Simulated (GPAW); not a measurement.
Runs of GPAW 26.7.0 on AlNi. The structure is cubic, space group Pm-3m (No. 221). Conventional cell: a = 2.881 Å, b = 2.881 Å, c = 2.881 Å, α = 90.00°, β = 90.00°, γ = 90.00°. Ni (site symmetry m-3m) is surrounded by 8 Al at 2.50 Å. Al (site symmetry m-3m) has 8 Ni at 2.50 Å as nearest neighbours. 

```tsv
task	level	potentials or basis	U	cell	k mesh	cutoff (eV)	hybrids on these orbitals	symmetry	band path	band points	optimizer	mesh quality	gap on the mesh (eV)	pressure (GPa)	moment (μB)	V0 of scaled cells (Å³/atom)	B0 (GPa)
one-shot levels on a semilocal density	LDA	the program's PAW data sets (release 1.2.1) made for this functional, pw	-	as given	4 × 4 × 4	500	["HSE06", "B3LYP", "YS-PBE0"]	point_group=False	-	-	-	coarse	none	(b)	0.00	-	-
band structure	PBEsol+U	PAW data sets generated in the run's folder for this functional, pw	Ni d U = 2 eV	as given	9 × 9 × 9	600	-	-	GXMGRX,MR	60	-	not flagged	-	(a)	0.00	-	-
relaxation of cell and atoms	PBEsol+D3(BJ)+ATM	PAW data sets generated in the run's folder for this functional, pw	-	relaxed	9 × 9 × 9	600	-	-	-	-	BFGS	not flagged	none	0.3	0.00	-	-
equation of state	PBEsol+D3	PAW data sets generated in the run's folder for this functional, pw	-	as given	7 × 7 × 7	600	-	-	-	-	-	not flagged	-	-	-	11.49	181
equation of state	PBEint	PAW data sets generated in the run's folder for this functional, pw	-	as given	7 × 7 × 7	600	-	-	-	-	-	not flagged	-	-	-	11.95	(c)
equation of state	PBEsol+D4	PAW data sets generated in the run's folder for this functional, pw	-	as given	7 × 7 × 7	600	-	-	-	-	-	not flagged	-	-	-	11.59	(d)
band structure	PBEsol+U	PAW data sets generated in the run's folder for this functional, pw	Ni d U = 4 eV	as given	9 × 9 × 9	600	-	-	GXMGRX,MR	60	-	not flagged	-	-5.1	0.00	-	-
equation of state	PBEsol	PAW data sets generated in the run's folder for this functional, pw	-	as given	7 × 7 × 7	600	-	-	-	-	-	not flagged	-	-	-	11.80	174
```

Alike in all rows: spin collinear, ferromagnetic start; smearing fermi-dirac 0.05 eV.

Problem. Estimate the missing entries.

Solution. (a) -3.7; (b) -8.8; (c) 169; (d) 182.

Caveats: some runs use coarse meshes; the stock nickel data set gives pressures a few GPa off other programs (some runs); the U is typed as a test and isn't derived for this compound (some runs); the cutoff is short for stress and forces, so pressures can be off by a GPa or more (some runs); one-shot exact exchange on a metal's smeared states is rough (some runs); each step starts from the last one's moments, so a moment once lost doesn't come back (some runs); the real-space grid changes only in steps as the cell moves (some runs); pairwise dispersion overbinds metals, which lowers pressure and volume (some runs).

A k mesh can miss the band edges.

A gap of «none» marks a metal or a gap under the smearing width.

Not every run made on this cell is shown here.

Run times: 8 timed runs behind this (inputs of 2 atoms) needed 58 s to 6.5 min of wall time each (median 2 min), on one thread of Arm Neoverse V1 or Intel Xeon Platinum 8488C (Sapphire Rapids). Among them: PBEsol+U band structure (2 runs), 58 to 62 s each; PBEint equation of state, 2 min; PBEsol+D3 equation of state, 2.1 min; PBEsol equation of state, 2.1 min; PBEsol+D4 equation of state, 2.2 min. Each time covers all that its run computed. The hosts were shared with other jobs.
